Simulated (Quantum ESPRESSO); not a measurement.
# Si: equation of state with PBE

The system is Si.

```
Si
1.0
    -2.37137    2.37137    1.32927
     2.37137   -2.37137    1.32927
     2.37137    2.37137   -1.32927
Si
2
Direct
  0.50000 0.50000 0.00000
  0.25000 0.75000 0.50000
```

This isn't the form of Si at room conditions, which is diamond.

| Quantity | Value |
| --- | --- |
| Program | Quantum ESPRESSO 7.5 |
| Task | equation of state |
| Functional | PBE |
| Potentials or basis | SSSP 1.3 efficiency PBE |
| Cutoff | 748 eV |
| Density cutoff | 5987 eV |
| k mesh | 11 × 11 × 11 |
| Occupations | fermi-dirac, width 0.05 eV |
| Spin | no spin polarisation |

| Quantity | Value |
| --- | --- |
| Equilibrium volume | 15.38 Å³/atom |
| Bulk modulus at fixed shape and positions | 107 GPa |
| Pressure derivative of the bulk modulus | 4.7 |

Energy against volume, from the lowest point:
```csv
volume (Å³/atom),energy (meV/atom)
14.053,44.72
14.352,25.60
14.651,12.16
14.950,3.80
15.249,0.00
15.548,0.28
15.847,4.19
```

All runs of the series together: 2.3 min on 1 thread of AMD EPYC 7R13 Processor (Zen 3), on a shared host.

Caveat: the cell was scaled at fixed shape and fractional positions, which overstates the stiffness of a crystal with free parameters, most of all of layers and chains.
